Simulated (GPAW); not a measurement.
# HgS (F-43m) in GPAW: settings compared

Aim: see how the results for HgS move with the level of theory and the settings. Levels: BLYP, PBE. Tasks: relaxation of cell and atoms, single point.

Program: GPAW 26.7.0. These are calculated values, not measurements. Logs are shortened: lines on timing, memory, paths and dates and some standing lists are left out, and cuts for length are marked. The log counts tension as positive stress, the text compression.

## Step 1: The structure

Symmetry: F-43m, No. 216, cubic system. Conventional cell: a = 5.852 Å, b = 5.852 Å, c = 5.852 Å, α = 90.00°, β = 90.00°, γ = 90.00°. Hg (site symmetry -43m) is surrounded by 4 S at 2.53 Å. S (site symmetry -43m) is surrounded by 4 Hg at 2.53 Å.

Measurements of this composition are mostly on another form, of space group No. 152.

## Step 2: Relaxation of cell and atoms, BLYP

Contents of run.py:

```python
from ase.filters import FrechetCellFilter
from ase.io import read, write
from ase.optimize import LBFGS
from gpaw import GPAW, PW, setup_paths

setup_paths.insert(0, '.')

atoms = read('HgS.xyz')

calc = GPAW(mode=PW(600),
            xc='BLYP',
            kpts={'size': (8, 8, 8), 'gamma': True},
            occupations={'name': 'fermi-dirac', 'width': 0.05},
            nbands=18,
            convergence={'density': 1e-05, 'forces': 0.0001},
            eigensolver='davidson',
            maxiter=150,
            txt='gpaw.txt')
atoms.calc = calc
opt = LBFGS(FrechetCellFilter(atoms), trajectory='relax.traj', logfile='-')
done = opt.run(fmax=0.02, steps=100)
calc.write('gs.gpw')
write('result.traj', atoms)
print('Converged:', done)
print('Cell:', atoms.cell.cellpar().round(4))
print('Volume:', round(atoms.get_volume(), 4))
print(atoms.get_scaled_positions().round(5))
```

Contents of HgS.xyz:

```xyz
2
Lattice="0.0000000000 2.9258500000 2.9258500000 2.9258500000 0.0000000000 2.9258500000 2.9258500000 2.9258500000 0.0000000000" Properties=species:S:1:pos:R:3 pbc="T T T"
Hg     0.0000000000      0.0000000000      0.0000000000
S      4.3887750000      4.3887750000      4.3887750000
```

Potentials or basis: PAW data sets generated in the run's folder for this functional, pw.

Run with:

```
> gpaw-setup -f BLYP Hg S
> OMP_NUM_THREADS=1 python run.py
```

gpaw.txt:

```text
__  _  _
 | _ |_)|_||  |
 |__||  | ||/\| - 26.7.0

Input parameters:
  mode=PW(ecut=600.0),
  convergence={'density': 1e-05, 'forces': 0.0001},
  eigensolver=Davidson(niter=2),
  kpts=MonkhorstPack(size=(8, 8, 8), gamma=True),
  maxiter=150,
  nbands=18,
  occupations=Occupations(name='fermi-dirac', width=0.05),
  xc=XC(name='BLYP')

Diagonalizing LCAO Hamiltonian
Converting LCAO to pw mode

                     S

       Hg

Atoms  # Å, Bohr magnetons
|   | symbol |        x |        y |        z |    initial magnetic moments |
|---|--------|----------|----------|----------|-----------------------------|
| 0 |     Hg | 0.000000 | 0.000000 | 0.000000 | ( 0.0000,  0.0000,  0.0000) |
| 1 |      S | 4.388775 | 4.388775 | 4.388775 | ( 0.0000,  0.0000,  0.0000) |

Unit cell  # Å
| periodic |        x |        y |        z |  lengths |    angles |
|----------|----------|----------|----------|----------|-----------|
|      yes | 0.000000 | 2.925850 | 2.925850 | 4.137777 | 60.000000 |
|      yes | 2.925850 | 0.000000 | 2.925850 | 4.137777 | 60.000000 |
|      yes | 2.925850 | 2.925850 | 0.000000 | 4.137777 | 60.000000 |

Number of symmetries: 24
Symmetry operations  # r_c * U_cc + t_c -> r_c
|    | kind |            matrix            |
|----|------|------------------------------|
|  0 |  E   |  1, 0, 0,  0, 1, 0,  0, 0, 1 |
|  1 |  σ   |  1, 0, 0,  0, 0, 1,  0, 1, 0 |
|  2 |  σ   |  1, 0,-1,  0, 1,-1,  0, 0,-1 |
|  3 |  C3  |  1, 0,-1,  0, 0,-1,  0, 1,-1 |
|  4 |  C3  |  1,-1, 0,  0,-1, 1,  0,-1, 0 |
|  5 |  σ   |  1,-1, 0,  0,-1, 0,  0,-1, 1 |
|  6 |  σ   |  0, 1, 0,  1, 0, 0,  0, 0, 1 |
|  7 |  C3  |  0, 1, 0,  0, 0, 1,  1, 0, 0 |
|  8 |  C2  |  0, 1,-1,  1, 0,-1,  0, 0,-1 |
|  9 |  S4  |  0, 1,-1,  0, 0,-1,  1, 0,-1 |
| 10 |  C3  |  0, 0, 1,  1, 0, 0,  0, 1, 0 |
| 11 |  σ   |  0, 0, 1,  0, 1, 0,  1, 0, 0 |
| 12 |  S4  |  0, 0,-1,  1, 0,-1,  0, 1,-1 |
| 13 |  C3  |  0, 0,-1,  0, 1,-1,  1, 0,-1 |
| 14 |  S4  |  0,-1, 1,  1,-1, 0,  0,-1, 0 |
| 15 |  C2  |  0,-1, 1,  0,-1, 0,  1,-1, 0 |
| 16 |  C3  |  0,-1, 0,  1,-1, 0,  0,-1, 1 |
| 17 |  S4  |  0,-1, 0,  0,-1, 1,  1,-1, 0 |
| 18 |  S4  | -1, 1, 0, -1, 0, 1, -1, 0, 0 |
| 19 |  C3  | -1, 1, 0, -1, 0, 0, -1, 0, 1 |
| 20 |  C3  | -1, 0, 1, -1, 1, 0, -1, 0, 0 |
| 21 |  S4  | -1, 0, 1, -1, 0, 0, -1, 1, 0 |
[... 125 lines left out ...]
xc functional:
  name: BLYP with 2 nearest neighbor stencil

convergence criteria:
- Maximum integral of absolute [dens]ity change: 1e-05 electrons / valence electron
- Maximum change in the atomic [forces] across last 2 cycles: 0.0001 eV/Ang OR
Maximum error relative to the maximum force is below inf
- Maximum [total energy] change in last 3 cyles: 0.0005 eV / valence electron
- Maximum integral of absolute [eigenst]ate change: 4e-08 eV^2 / valence electron
maximum number of iterations: 150

SCF iterations
|iter     | |      energy | eigst |  dens |force |
|---------|-|-------------|-------|-------|------|
|iter:   1| |   -4.569132 | -0.07 |       |      |
|iter:   2| |   -4.495848 | -1.13 | -1.28 |      |
|iter:   3| |   -4.267788 | -1.32 | -1.32 |      |
|iter:   4| |   -4.244099 | -2.26 | -1.84 |      |
|iter:   5| |   -4.250783 | -2.91 | -2.18 |      |
|iter:   6| |   -4.252056c| -3.52 | -2.76 |      |
|iter:   7| |   -4.252142c| -4.46 | -3.52 |      |
|iter:   8| |   -4.252151c| -5.27 | -4.09 |      |
|iter:   9| |   -4.252151c| -6.13 | -4.79 |      |
|iter:  10| |   -4.252152c| -6.84 | -5.29c|      |
|iter:  11| |   -4.252152c| -7.65c| -5.99c|      |
|iter:  12| |   -4.252152c| -8.29c| -6.33c|-15.50c|

Converged in 12 steps
Energy contributions relative to reference atoms: (reference = -544046.319985)

Energy contributions:
  Kinetic:          40.809008
  Coulomb:         -34.257455
  Zero:             -2.201981
  External:          0.000000
  Xc:               -8.601413
  Entropy:          -0.000622
  Spinorbit:         0.000000
  ----------------------------
  Free energy:      -4.252462
  Extrapolated:     -4.252152
[... 23 lines left out ...]
No gap
No difference between direct/indirect transitions

Stress tensor  # eV/Ang^3
|         x |         y |         z |
|-----------|-----------|-----------|
| -0.053995 |  0.000000 |  0.000000 |
|  0.000000 | -0.053995 |  0.000000 |
|  0.000000 |  0.000000 | -0.053995 |

Forces  # eV/Ang
|       x |        y |       z |
|---------|----------|---------|
| 0.00000 | -0.00000 | 0.00000 |  # Hg   0
| 0.00000 | -0.00000 | 0.00000 |  # S    1

Interpolating wave functions to new cell

                     S

       Hg

Atoms  # Å, Bohr magnetons
|   | symbol |        x |         y |         z |    initial magnetic moments |
|---|--------|----------|-----------|-----------|-----------------------------|
| 0 |     Hg | 0.000000 | -0.000000 | -0.000000 | ( 0.0000,  0.0000,  0.0000) |
| 1 |      S | 4.431376 |  4.431376 |  4.431376 | ( 0.0000,  0.0000,  0.0000) |

Unit cell  # Å
| periodic |         x |         y |         z |  lengths |    angles |
|----------|-----------|-----------|-----------|----------|-----------|
|      yes | -0.000000 |  2.954251 |  2.954251 | 4.177941 | 60.000000 |
|      yes |  2.954251 | -0.000000 |  2.954251 | 4.177941 | 60.000000 |
|      yes |  2.954251 |  2.954251 | -0.000000 | 4.177941 | 60.000000 |

Number of symmetries: 24
Symmetry operations  # r_c * U_cc + t_c -> r_c
|    | kind |            matrix            |
|----|------|------------------------------|
|  0 |  E   |  1, 0, 0,  0, 1, 0,  0, 0, 1 |
|  1 |  σ   |  1, 0, 0,  0, 0, 1,  0, 1, 0 |
|  2 |  σ   |  1, 0,-1,  0, 1,-1,  0, 0,-1 |
|  3 |  C3  |  1, 0,-1,  0, 0,-1,  0, 1,-1 |
|  4 |  C3  |  1,-1, 0,  0,-1, 1,  0,-1, 0 |
|  5 |  σ   |  1,-1, 0,  0,-1, 0,  0,-1, 1 |
|  6 |  σ   |  0, 1, 0,  1, 0, 0,  0, 0, 1 |
|  7 |  C3  |  0, 1, 0,  0, 0, 1,  1, 0, 0 |
|  8 |  C2  |  0, 1,-1,  1, 0,-1,  0, 0,-1 |
|  9 |  S4  |  0, 1,-1,  0, 0,-1,  1, 0,-1 |
| 10 |  C3  |  0, 0, 1,  1, 0, 0,  0, 1, 0 |
| 11 |  σ   |  0, 0, 1,  0, 1, 0,  1, 0, 0 |
| 12 |  S4  |  0, 0,-1,  1, 0,-1,  0, 1,-1 |
| 13 |  C3  |  0, 0,-1,  0, 1,-1,  1, 0,-1 |
| 14 |  S4  |  0,-1, 1,  1,-1, 0,  0,-1, 0 |
| 15 |  C2  |  0,-1, 1,  0,-1, 0,  1,-1, 0 |
[... 194 lines left out ...]
No gap
No difference between direct/indirect transitions

Stress tensor  # eV/Ang^3
|         x |         y |         z |
|-----------|-----------|-----------|
| -0.040371 |  0.000000 |  0.000000 |
|  0.000000 | -0.040371 |  0.000000 |
|  0.000000 |  0.000000 | -0.040371 |

Forces  # eV/Ang
|        x |       y |        z |
|----------|---------|----------|
| -0.00000 | 0.00000 | -0.00000 |  # Hg   0
| -0.00000 | 0.00000 | -0.00000 |  # S    1

Interpolating wave functions to new cell

                     S

       Hg

Atoms  # Å, Bohr magnetons
|   | symbol |         x |        y |         z |    initial magnetic moments |
|---|--------|-----------|----------|-----------|-----------------------------|
| 0 |     Hg | -0.000000 | 0.000000 | -0.000000 | ( 0.0000,  0.0000,  0.0000) |
| 1 |      S |  4.576757 | 4.576757 |  4.576757 | ( 0.0000,  0.0000,  0.0000) |

Unit cell  # Å
| periodic |         x |        y |        z |  lengths |    angles |
|----------|-----------|----------|----------|----------|-----------|
|      yes | -0.000000 | 3.051171 | 3.051171 | 4.315007 | 60.000000 |
|      yes |  3.051171 | 0.000000 | 3.051171 | 4.315007 | 60.000000 |
|      yes |  3.051171 | 3.051171 | 0.000000 | 4.315007 | 60.000000 |

Number of symmetries: 24
Symmetry operations  # r_c * U_cc + t_c -> r_c
|    | kind |            matrix            |
|----|------|------------------------------|
|  0 |  E   |  1, 0, 0,  0, 1, 0,  0, 0, 1 |
|  1 |  σ   |  1, 0, 0,  0, 0, 1,  0, 1, 0 |
|  2 |  σ   |  1, 0,-1,  0, 1,-1,  0, 0,-1 |
|  3 |  C3  |  1, 0,-1,  0, 0,-1,  0, 1,-1 |
|  4 |  C3  |  1,-1, 0,  0,-1, 1,  0,-1, 0 |
|  5 |  σ   |  1,-1, 0,  0,-1, 0,  0,-1, 1 |
|  6 |  σ   |  0, 1, 0,  1, 0, 0,  0, 0, 1 |
|  7 |  C3  |  0, 1, 0,  0, 0, 1,  1, 0, 0 |
|  8 |  C2  |  0, 1,-1,  1, 0,-1,  0, 0,-1 |
|  9 |  S4  |  0, 1,-1,  0, 0,-1,  1, 0,-1 |
| 10 |  C3  |  0, 0, 1,  1, 0, 0,  0, 1, 0 |
| 11 |  σ   |  0, 0, 1,  0, 1, 0,  1, 0, 0 |
| 12 |  S4  |  0, 0,-1,  1, 0,-1,  0, 1,-1 |
| 13 |  C3  |  0, 0,-1,  0, 1,-1,  1, 0,-1 |
| 14 |  S4  |  0,-1, 1,  1,-1, 0,  0,-1, 0 |
| 15 |  C2  |  0,-1, 1,  0,-1, 0,  1,-1, 0 |
| 16 |  C3  |  0,-1, 0,  1,-1, 0,  0,-1, 1 |
| 17 |  S4  |  0,-1, 0,  0,-1, 1,  1,-1, 0 |
| 18 |  S4  | -1, 1, 0, -1, 0, 1, -1, 0, 0 |
| 19 |  C3  | -1, 1, 0, -1, 0, 0, -1, 0, 1 |
| 20 |  C3  | -1, 0, 1, -1, 1, 0, -1, 0, 0 |
| 21 |  S4  | -1, 0, 1, -1, 0, 0, -1, 1, 0 |
[... 190 lines left out ...]
No gap
No difference between direct/indirect transitions

Stress tensor  # eV/Ang^3
|         x |         y |         z |
|-----------|-----------|-----------|
| -0.005672 |  0.000000 |  0.000000 |
|  0.000000 | -0.005672 | -0.000000 |
|  0.000000 | -0.000000 | -0.005672 |

Forces  # eV/Ang
|       x |        y |        z |
|---------|----------|----------|
| 0.00000 | -0.00000 |  0.00000 |  # Hg   0
| 0.00000 | -0.00000 | -0.00000 |  # S    1

Interpolating wave functions to new cell

                     S

       Hg

Atoms  # Å, Bohr magnetons
|   | symbol |         x |        y |         z |    initial magnetic moments |
|---|--------|-----------|----------|-----------|-----------------------------|
| 0 |     Hg | -0.000000 | 0.000000 | -0.000000 | ( 0.0000,  0.0000,  0.0000) |
| 1 |      S |  4.603894 | 4.603894 |  4.603894 | ( 0.0000,  0.0000,  0.0000) |

Unit cell  # Å
| periodic |         x |         y |         z |  lengths |    angles |
|----------|-----------|-----------|-----------|----------|-----------|
|      yes | -0.000000 |  3.069263 |  3.069263 | 4.340593 | 60.000000 |
|      yes |  3.069263 | -0.000000 |  3.069263 | 4.340593 | 60.000000 |
|      yes |  3.069263 |  3.069263 | -0.000000 | 4.340593 | 60.000000 |
[... 215 lines left out ...]
No gap
No difference between direct/indirect transitions

Stress tensor  # eV/Ang^3
|         x |         y |         z |
|-----------|-----------|-----------|
| -0.000848 | -0.000000 |  0.000000 |
| -0.000000 | -0.000848 |  0.000000 |
|  0.000000 |  0.000000 | -0.000848 |

Forces  # eV/Ang
|       x |        y |        z |
|---------|----------|----------|
| 0.00000 | -0.00000 |  0.00000 |  # Hg   0
| 0.00000 | -0.00000 | -0.00000 |  # S    1

Interpolating wave functions to new cell

                     S

       Hg

Atoms  # Å, Bohr magnetons
|   | symbol |         x |        y |         z |    initial magnetic moments |
|---|--------|-----------|----------|-----------|-----------------------------|
| 0 |     Hg | -0.000000 | 0.000000 | -0.000000 | ( 0.0000,  0.0000,  0.0000) |
| 1 |      S |  4.608782 | 4.608782 |  4.608782 | ( 0.0000,  0.0000,  0.0000) |

Unit cell  # Å
| periodic |         x |         y |         z |  lengths |    angles |
|----------|-----------|-----------|-----------|----------|-----------|
|      yes | -0.000000 |  3.072521 |  3.072521 | 4.345201 | 60.000000 |
|      yes |  3.072521 | -0.000000 |  3.072521 | 4.345201 | 60.000000 |
|      yes |  3.072521 |  3.072521 | -0.000000 | 4.345201 | 60.000000 |
[... 213 lines left out ...]
No gap
No difference between direct/indirect transitions

Stress tensor  # eV/Ang^3
|         x |         y |         z |
|-----------|-----------|-----------|
| -0.000026 |  0.000000 |  0.000000 |
|  0.000000 | -0.000026 |  0.000000 |
|  0.000000 |  0.000000 | -0.000026 |

Forces  # eV/Ang
|       x |       y |       z |
|---------|---------|---------|
| 0.00000 | 0.00000 | 0.00000 |  # Hg   0
| 0.00000 | 0.00000 | 0.00000 |  # S    1

# Writing to gs.gpw (mode='')
```

It took 85 s on 1 thread of Arm Neoverse V1, shared host; peak memory 0.25 GiB.

Results:

| Quantity | Value |
| --- | --- |
| Free energy | -4.4423 eV |
| Relaxed volume | 29.01 Å³/atom |
| Relaxed cell | a = 4.345 Å, b = 4.345 Å, c = 4.345 Å, α = 60.00°, β = 60.00°, γ = 60.00° |
| Space group after relaxing (to 0.05 Å) | F-43m (No. 216) |
| Energy gained by relaxing | 94.9 meV/atom |
| Ionic steps | 5 |
| Pressure after relaxing | 0.0 GPa |
| Band gap on the k mesh | none (metal or under the smearing width) |

Step by step:
```tsv
step	energy change (eV)	largest force (eV/Å)	pressure (GPa)	volume (Å³)
1	0.0000	0.0000	8.65	50.09
2	-0.0701	0.0000	6.47	51.57
3	-0.1858	0.0000	0.91	56.81
4	-0.1896	0.0000	0.14	57.83
5	-0.1897	0.0000	0.00	58.01
```

Final structure:
```
Hg S
1.0
     0.00000    3.07252    3.07252
     3.07252    0.00000    3.07252
     3.07252    3.07252    0.00000
Hg S
1 1
Direct
  0.00000 0.00000 0.00000
  0.75000 0.75000 0.75000
```

Levels at points of the mesh, in eV from the Fermi level:
| k point | band 9 | band 10 | band 11 | band 12 | band 13 | band 14 |
| --- | --- | --- | --- | --- | --- | --- |
| (0.00, 0.00, 0.00) | -5.88 | -0.69 | -0.08 | -0.08 | -0.08 | 6.12 |
| (0.50, 0.50, 0.00) | -5.57 | -4.26 | -1.82 | -1.82 | 2.95 | 3.68 |
| (0.50, 0.50, 0.50) | -5.59 | -4.55 | -0.79 | -0.79 | 1.47 | 6.53 |

Caveat: the real-space grid changes only in steps as the cell moves; the volume moved by over 15 % at a fixed basis, so the end points are rough; the volume moved by +16 % from the deposited cell, more than functionals usually miss. BLYP gives volumes clearly too large for solids.

(Continued in part 2 of 2.)
